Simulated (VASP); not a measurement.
# InTe (I4/mcm) in VASP: single point with PBEsol

Aim: the single point of InTe with PBEsol.

Everything below comes from runs of VASP 6.6.1. Logs are shortened: lines on timing, memory, paths and dates and some standing lists are left out, and cuts for length are marked.

### Step 1. Starting point

The structure is tetragonal, space group I4/mcm (No. 140). The conventional cell has a = 8.618 Å, b = 8.618 Å, c = 7.201 Å, α = 90.00°, β = 90.00°, γ = 90.00°. In (site symmetry 422) has 2 In at 3.60 Å and 8 Te at 3.64 Å as nearest neighbours. Around In (site symmetry -42m) lie 4 Te at 2.83 Å. Te (site symmetry m2m) is surrounded by 2 In at 2.83 Å.

The cell is a database's computed one.

### Step 2. Single point, PBEsol

Input file INCAR:

```
SYSTEM = InTe
  PREC = Accurate
  ENCUT = 520
  EDIFF = 1E-6
  ISMEAR = -1
  SIGMA = 0.05
  LREAL = .FALSE.
  LASPH = .TRUE.
  NELM = 100
  ALGO = Fast
  ISIF = 2
  LWAVE = .FALSE.
  LCHARG = .TRUE.
  GGA = PS
  LELF = .TRUE.
  LVHAR = .TRUE.
  NBANDS = 48
```

Input file KPOINTS:

```
Automatic mesh
0
G
  4 4 4
  0 0 0
```

Input file POSCAR:

```
InTe
1.0
   -4.3088250000      4.3088250000      3.6005400000
    4.3088250000     -4.3088250000      3.6005400000
    4.3088250000      4.3088250000     -3.6005400000
In Te
4 4
Direct
    0.7500000000      0.7500000000      0.0000000000
    0.2500000000      0.2500000000      0.0000000000
    0.2500000000      0.7500000000      0.5000000000
    0.7500000000      0.2500000000      0.5000000000
    0.6791760000      0.1791760000      0.8583520000
    0.1791760000      0.3208240000      0.5000000000
    0.8208240000      0.6791760000      0.5000000000
    0.3208240000      0.8208240000      0.1416480000
```

Potentials or basis: VASP PAW PBE potentials, release 64 (In_d, Te).

Started as:

```console
cat potpaw_PBE.64/In_d/POTCAR potpaw_PBE.64/Te/POTCAR > POTCAR
mpirun -np 1 vasp_std > vasp.out
```

OUTCAR:

```text
SYSTEM = InTe
   PREC = Accurate
   ENCUT = 520
   EDIFF = 1E-6
   ISMEAR = -1
   LREAL = .FALSE.
   LASPH = .TRUE.
   NELM = 100
   ISIF = 2
   GGA = PS

 ion  position               nearest neighbor table
   1  0.750  0.750  0.000-   2 3.60   2 3.60   5 3.64   7 3.64   8 3.64   7 3.64   5 3.64   8 3.64
                             6 3.64   6 3.64
   2  0.250  0.250  0.000-   1 3.60   1 3.60   5 3.64   6 3.64   8 3.64   6 3.64   5 3.64   8 3.64
                             7 3.64   7 3.64
   3  0.250  0.750  0.500-   5 2.83   6 2.83   7 2.83   8 2.83   4 3.60   4 3.60
   4  0.750  0.250  0.500-   5 2.83   6 2.83   7 2.83   8 2.83   3 3.60   3 3.60
   5  0.679  0.179  0.858-   3 2.83   4 2.83   1 3.64   2 3.64   2 3.64   1 3.64
   6  0.179  0.321  0.500-   3 2.83   4 2.83   2 3.64   2 3.64   1 3.64   1 3.64
   7  0.821  0.679  0.500-   3 2.83   4 2.83   1 3.64   1 3.64   2 3.64   2 3.64
   8  0.321  0.821  0.142-   3 2.83   4 2.83   1 3.64   2 3.64   2 3.64   1 3.64

  LATTYP: Found a body centered tetragonal cell.
 ALAT       =     8.6176500000
 C/A-ratio  =     0.8356199196

  Lattice vectors:

 A1 = (  -4.3088250000,   4.3088250000,   3.6005400000)
 A2 = (   4.3088250000,  -4.3088250000,   3.6005400000)
 A3 = (   4.3088250000,   4.3088250000,  -3.6005400000)

Analysis of symmetry for initial positions (statically):
=====================================================================
 Subroutine PRICEL returns:
 Original cell was already a primitive cell.

 Routine SETGRP: Setting up the symmetry group for a
 body centered tetragonal supercell.

 Subroutine GETGRP returns: Found 16 space group operations
 (whereof  8 operations were pure point group operations)
 out of a pool of 16 trial point group operations.

The static configuration has the point symmetry C_4h.
 The point group associated with its full space group is D_4h.

Analysis of symmetry for dynamics (positions and initial velocities):
=====================================================================
 Subroutine PRICEL returns:
 Original cell was already a primitive cell.

 Routine SETGRP: Setting up the symmetry group for a
 body centered tetragonal supercell.

 Subroutine GETGRP returns: Found 16 space group operations
 (whereof  8 operations were pure point group operations)
 out of a pool of 16 trial point group operations.

The dynamic configuration has the point symmetry C_4h.
 The point group associated with its full space group is D_4h.

 Subroutine INISYM returns: Found 16 space group operations
 (whereof  8 operations are pure point group operations),
 and found     1 'primitive' translations

----------------------------------------------------------------------------------------

                                     Primitive cell

  volume of cell :     267.3901

  direct lattice vectors                    reciprocal lattice vectors
    -4.308825000  4.308825000  3.600540000     0.000000000  0.116040916  0.138868059
     4.308825000 -4.308825000  3.600540000     0.116040916  0.000000000  0.138868059
     4.308825000  4.308825000 -3.600540000     0.116040916  0.116040916  0.000000000

  length of vectors
     7.077841059  7.077841059  7.077841059     0.180969146  0.180969146  0.164106637

  position of ions in fractional coordinates (direct lattice)
     0.750000000  0.750000000  0.000000000
     0.250000000  0.250000000  0.000000000
     0.250000000  0.750000000  0.500000000
     0.750000000  0.250000000  0.500000000
     0.679176000  0.179176000  0.858352000
     0.179176000  0.320824000  0.500000000
     0.820824000  0.679176000  0.500000000
     0.320824000  0.820824000  0.141648000

  ion indices of the primitive-cell ions
   primitive index   ion index
                 1           1
                 2           2
                 3           3
                 4           4
                 5           5
                 6           6
                 7           7
                 8           8

----------------------------------------------------------------------------------------

 KPOINTS: Automatic mesh

Automatic generation of k-mesh.
 Grid dimensions read from file:
 generate k-points for:    4    4    4

 Generating k-lattice:

  Cartesian coordinates                     Fractional coordinates (reciprocal lattice)
     0.000000000  0.029010229  0.034717015     0.250000000 -0.000000000  0.000000000
     0.029010229  0.000000000  0.034717015    -0.000000000  0.250000000  0.000000000
     0.029010229  0.029010229  0.000000000     0.000000000  0.000000000  0.250000000

  Length of vectors
     0.045242287  0.045242287  0.041026659

  Shift w.r.t. Gamma in fractional coordinates (k-lattice)
     0.000000000  0.000000000  0.000000000

 Subroutine IBZKPT returns following result:
 ===========================================

 Found     13 irreducible k-points:

 Following reciprocal coordinates:
            Coordinates               Weight
  0.000000  0.000000  0.000000      1.000000
  0.250000  0.000000  0.000000      8.000000
  0.500000  0.000000  0.000000      4.000000
  0.250000  0.250000  0.000000      8.000000
  0.500000  0.250000  0.000000     16.000000
 -0.250000  0.250000  0.000000      4.000000
  0.500000  0.500000  0.000000      2.000000
  0.250000  0.250000  0.250000      2.000000
 -0.250000  0.250000  0.250000      4.000000
  0.500000  0.500000  0.250000      4.000000
 -0.250000  0.500000  0.250000      8.000000
 -0.250000 -0.250000  0.250000      2.000000
  0.500000  0.500000  0.500000      1.000000
   k-points           NKPTS =     13   k-points in BZ     NKDIM =     13   number of bands    NBANDS=     48
   number of dos      NEDOS =    301   number of ions     NIONS =      8
   total plane-waves  NPLWV = 157464
   dimension x,y,z NGX =    54 NGY =   54 NGZ =   54
   dimension x,y,z NGXF=   108 NGYF=  108 NGZF=  108
   ions per type =               4   4
   NGX,Y,Z   is equivalent  to a cutoff of  12.68, 12.68, 12.68 a.u.
   NGXF,Y,Z  is equivalent  to a cutoff of  25.37, 25.37, 25.37 a.u.
 SYSTEM =  InTe
   PREC   = accura    normal or accurate (medium, high low for compatibility)
   ISTART =      0    job   : 0-new  1-cont  2-samecut
   ICHARG =      2    charge: 1-file 2-atom 10-const
   ISPIN  =      1    spin polarized calculation?
   LNONCOLLINEAR =      F non collinear calculations
   LSORBIT =      F    spin-orbit coupling
   LASPH  =      T    aspherical Exc in radial PAW
   ENCUT  =  520.0 eV  38.22 Ry    6.18 a.u.  13.16 13.16 13.16*2*pi/ulx,y,z
   NELM   =    100;   NELMIN=  2; NELMDL= -5     # of ELM steps
   EDIFF  = 0.1E-05   stopping-criterion for ELM
   LREAL  =      F    real-space projection
   EDIFFG = 0.1E-04   stopping-criterion for IOM
   NSW    =      0    number of steps for IOM
   IBRION =     -1    ionic relax: 0-MD 1-quasi-New 2-CG
   NFREE  =      0    steps in history (QN), initial steepest desc. (CG)
   ISIF   =      2    stress and relaxation
   ISYM   =      2    0-nonsym 1-usesym 2-fastsym
   POTIM  = 0.5000    time-step for ionic-motion
   TEBEG  =    0.0;   TEEND  =   0.0 temperature during run
   PSTRESS=    0.0 pullay stress
   NELECT =      76.0000    total number of electrons
   NUPDOWN=      -1.0000    fix difference up-down
   EMIN   =  10.00;   EMAX   =-10.00  energy-range for DOS
   EFERMI =   0.00;   METHOD = LEGACY
   ISMEAR =    -1;   SIGMA  =   0.05  broadening in eV -4-tet -1-fermi 0-gaus
   EFERMI_NEDOS =   21; number of points for ismear=-14 and -15
   IALGO  =     68    algorithm
   IMIX   =      4    mixing-type and parameters
     AMIX     =   0.40;   BMIX     =  1.00
     AMIX_MAG =   1.60;   BMIX_MAG =  1.00
  volume/ion in A,a.u.               =      33.42       225.55
  Fermi-wavevector in a.u.,A,eV,Ry     =   1.076377  2.034057 15.763527  1.158587
  Thomas-Fermi vector in A             =   2.212259
   LORBIT       =      0    0 simple, 1 ext, 2 COOP (PROOUT), +10 PAW based schemes
   GGA     = PS    functional components
   LHFCALC =     F    Hartree Fock is set to
   AEXX    =    0.0000 exact exchange contribution
   IVDW    =     0    specifies the selected vdW correction
   LEPSILON=     F    determine dielectric tensor
   LRPA    =     F    only Hartree local field effects (RPA)
 non-spin polarized calculation
 RMM-DIIS sequential band-by-band and
  energy-cutoff  :      520.00
  volume of cell :      267.39
 maximum number of plane-waves:      7246
 NGX is ok and might be reduce to    54
   NGX = 27   NGY = 27   NGZ = 27

 number of electron      76.0000025 magnetization

 Free energy of the ion-electron system (eV)
  ---------------------------------------------------
  ext. energy  EPLUGINS =         0.00000000
  ---------------------------------------------------
  free energy    TOTEN  =       -27.91891026 eV

  energy without entropy =      -27.91611325  energy(sigma->0) =      -27.91751175

 E-fermi :   5.4135     XC(G=0):  -9.2146

 val. band max:        4.8909013801   @ k =  -0.2500   0.5000   0.2500
 cond. band min:       5.4182618371   @ k =   0.5000   0.5000   0.5000
 fundamental gap:      0.5273604570
 Fermi energy:         5.4134652344

 k-point     1 :       0.0000    0.0000    0.0000
  band No.  band energies     occupation
      1      -9.6243      2.00000
      2      -9.6243      2.00000
      3      -9.5617      2.00000
      4      -9.5458      2.00000
      5      -9.4734      2.00000
      6      -9.4595      2.00000
[... 40 lines left out ...]
     47       9.9537      0.00000
     48       9.9980      0.00000

 k-point     2 :       0.2500    0.0000    0.0000
  band No.  band energies     occupation
      1      -9.6105      2.00000
      2      -9.6103      2.00000
      3      -9.5355      2.00000
      4      -9.5351      2.00000
      5      -9.4801      2.00000
      6      -9.4738      2.00000
[... 553 lines left out ...]
 k-point    13 :       0.5000    0.5000    0.5000
  band No.  band energies     occupation
      1      -9.6204      2.00000
      2      -9.6204      2.00000
      3      -9.5618      2.00000
      4      -9.5321      2.00000
      5      -9.4776      2.00000
      6      -9.4599      2.00000
[... 40 lines left out ...]
     47       8.4762      0.00000
     48       8.4762      0.00000

------------------------ aborting loop because EDIFF is reached ----------------------------------------

  FORCE on cell =-STRESS in cart. coord.  units (eV):
  Direction    XX          YY          ZZ          XY          YZ          ZX
  --------------------------------------------------------------------------------------
  -------------------------------------------------------------------------------------
  Total       -2.5411801     -2.5411801     -2.7758830      0.0000000     -0.0000000      0.0000000
  in kB      -15.2265210    -15.2265210    -16.6328395      0.0000000     -0.0000000      0.0000000
  external PRESSURE =     -15.6952938 kB  Pullay stress =       0.0000000 kB

 VOLUME and BASIS-vectors are now :
 -----------------------------------------------------------------------------
  energy-cutoff  :      520.00
  volume of cell :      267.39
      direct lattice vectors                 reciprocal lattice vectors
    -4.308825000  4.308825000  3.600540000     0.000000000  0.116040916  0.138868059
     4.308825000 -4.308825000  3.600540000     0.116040916  0.000000000  0.138868059
     4.308825000  4.308825000 -3.600540000     0.116040916  0.116040916  0.000000000

 POSITION                                       TOTAL-FORCE (eV/Angst)
 -----------------------------------------------------------------------------------
      0.00000      0.00000      5.40081        -0.000000      0.000000     -0.000000
      0.00000      0.00000      1.80027        -0.000000      0.000000     -0.000000
      4.30883     -0.00000      1.80027        -0.000000      0.000000     -0.000000
     -0.00000      4.30883      1.80027        -0.000000      0.000000     -0.000000
      1.54408      5.85290     -0.00000         0.088563      0.088563     -0.000000
      2.76475      1.54408      0.00000        -0.088563      0.088563      0.000000
      1.54408      2.76475      3.60054         0.088563     -0.088563     -0.000000
      2.76475     -1.54408      3.60054        -0.088563     -0.088563      0.000000
 -----------------------------------------------------------------------------------
    total drift:                               -0.000000     -0.000000      0.000000

  FREE ENERGIE OF THE ION-ELECTRON SYSTEM (eV)
  ---------------------------------------------------
  free  energy   TOTEN  =       -27.9189102600 eV

  energy  without entropy=      -27.9161132459  energy(sigma->0) =      -27.91751175
```

Run time: 2.5 min. Hardware: 1 thread of AMD EPYC 9R45 (Zen 5), shared host; peak memory 0.43 GiB.

Results:

* Free energy: -27.9189 eV
* Pressure: -1.6 GPa
* Largest force: 0.125 eV/Å
* Band gap on the k mesh: none (metal or under the smearing width)

Forces in eV/Å, atoms in the order of the input:
```
In   0.000  0.000  0.000
In   0.000  0.000  0.000
In   0.000  0.000  0.000
In   0.000  0.000  0.000
Te   0.089  0.089  0.000
Te  -0.089  0.089  0.000
Te   0.089 -0.089  0.000
Te  -0.089 -0.089  0.000
```

Stress tensor (GPa, compression positive):
```
-1.52  0.00  0.00
 0.00 -1.52  0.00
 0.00  0.00 -1.66
```

Levels at points of the mesh, in eV from the Fermi level:
```tsv
k point	band 35	band 36	band 37	band 38	band 39	band 40	band 41	band 42
(0.00, 0.00, 0.00)	-1.51	-1.51	-1.16	-1.04	1.35	2.13	2.41	2.87
(0.50, 0.00, 0.00)	-1.58	-1.58	-1.19	-1.19	0.89	0.89	1.97	1.97
(0.50, 0.50, 0.00)	-1.96	-1.51	-1.44	-0.92	0.76	0.96	1.34	1.49
(0.50, 0.50, 0.50)	-1.70	-1.70	-1.04	0.00	0.01	1.14	1.88	1.88
```

Caveat: the PAW data sets were made with another functional, which shifts forces and pressure a little.
